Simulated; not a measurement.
Input and command of a calculation (plane waves; scalar-relativistic PAW potentials unless the input names others):

```yaml
crystal:
  lattice:
    - [0.0, 2.3095, 2.3095]
    - [2.3095, 0.0, 2.3095]
    - [2.3095, 2.3095, 0.0]
  atoms:
    - { symbol: Li, position: [0.25, 0.25, 0.25] }
    - { symbol: Li, position: [0.75, 0.75, 0.75] }
    - { symbol: O, position: [-0.0649491232, -0.0649491232, 0.0649491232] }
basis:
  ecutwfc: 500
kpoints:
  mp_grid: { grid: [8, 8, 8] }
hamiltonian:
  xc: r2scan
scf:
  occupations: { method: gaussian, width: 0.05 }
  max_iter: 100
output:
  forces: true
  eigenvalues: true
  stress: true
total_charge: 10
```

```bash
dft run input.yaml --threads 1 --pin off --max-ram 1228MiB --backend cpu --events-out ev --progress --plain --runs-dir out
```

Abridged log:
```
Basis set: ecut = 500 eV, 609 PW (Γ), exchange–correlation on 96×96×96 points (64 copies of the dense FFT grid, shifted against one another)
Bands: 5, of which v1, the nominal top of the filled ones, is band 1 counted from 1 (0 counted from 0)
Symmetry: 8 space group operations
k-points: 59 of 512 (time reversal used)
SCF iter   1: F=—  HF=-761.949328 eV  |F-HF|=—  |Δ(HF+E_count)|=         —  Δρ=3.02e-1  dr2=1.56e1  dr2_τ=8.07e0  ethr=1.77e-3  ⟨swp⟩=4.9  Hψ=3391  notcnv=0
SCF iter   2: F=—  HF=-751.552694 eV  |F-HF|=—  |Δ(HF+E_count)|=    1.04e1  Δρ=1.51e-1  dr2=3.90e0  dr2_τ=2.80e-2  ethr=1.77e-3  ⟨swp⟩=3.0  Hψ=1239  notcnv=0
SCF iter   3: F=—  HF=-754.670881 eV  |F-HF|=—  |Δ(HF+E_count)|=    3.12e0  Δρ=1.98e-3  dr2=5.48e-4  dr2_τ=5.40e-5  ethr=1.77e-3  ⟨swp⟩=4.0  Hψ=833  notcnv=0
SCF iter   4: F=—  HF=-754.676776 eV  |F-HF|=—  |Δ(HF+E_count)|=   5.89e-3  Δρ=5.63e-4  dr2=4.64e-5  dr2_τ=6.26e-6  ethr=2.74e-5  ⟨swp⟩=3.0  Hψ=775  notcnv=0
SCF iter   5: F=—  HF=-754.676498 eV  |F-HF|=—  |Δ(HF+E_count)|=   2.78e-4  Δρ=2.87e-4  dr2=1.38e-5  dr2_τ=5.02e-7  ethr=2.32e-6  ⟨swp⟩=3.0  Hψ=656  notcnv=0
SCF iter   6: F=—  HF=-754.676637 eV  |F-HF|=—  |Δ(HF+E_count)|=   1.39e-4  Δρ=1.47e-4  dr2=3.90e-6  dr2_τ=1.34e-7  ethr=6.89e-7  ⟨swp⟩=2.1  Hψ=593  notcnv=0
SCF iter   7: F=-754.676692 eV  HF=-754.676691 eV  |F-HF|=3.70e-7  |Δ(HF+E_count)|=   5.37e-5  Δρ=1.52e-5  dr2=4.07e-8  dr2_τ=2.50e-9  ethr=5.00e-9  ⟨swp⟩=5.2  Hψ=2605  notcnv=0
SCF 1 converged in 7 iterations: F = -754.676692 eV  dr2 = 4.07e-8
SCF converged after 7 iterations
Free energy (F): -754.676692 eV
Harris-Foulkes:  -754.676691 eV  (|F-HF|=3.70e-7)
Internal energy: -754.636252 eV  (E = F + TS)
E sigma→0 (E₀):  -754.656472 eV
Entropy (-TS):   -0.040440 eV (-13.480 meV/atom)
Fermi energy:    -51.742923 eV
--- Forces (eV/Å), atoms counted from 1 ---
  atom   1  Li     0.00000000     0.00000000    -7.80169411
  atom   2  Li     0.00000000     0.00000000    -7.80169411
  atom   3  O      0.00000000     0.00000000    15.62509075
--- Stress (GPa, compression-positive) ---
      298.692813       0.000000       0.000000
        0.000000     298.692813       0.000000
        0.000000       0.000000     198.787782
  P = ⅓ Tr σ = 265.3911 GPa (2653.911 kbar)
```

Problem. Find the fault.

Solution. The fault is a net charge on a solid that should be neutral, 10 electrons a cell too few, offset by a uniform background, so that energy and pressure hang on that convention (total_charge: not typed → 10, the first being the value of the sound run). Setting it back cures it. The run converged all the same, with a total energy on another zero, pressure 265.39 GPa (with the neutralising background of the charged cell), largest force 15.625 eV/Å, no gap on the mesh, so convergence alone doesn't show that an input is right. A reference run from the same start on usual settings converged with pressure 2.14 GPa, largest force 1.478 eV/Å, gap on the mesh 5.47 eV.

Time and hardware: 3 timed runs behind this (inputs of 3 atoms) took 1.5 to 5.3 s of wall time each, on one thread of Arm Neoverse V1 (where recorded). Some hosts were shared, and the program was a development build.
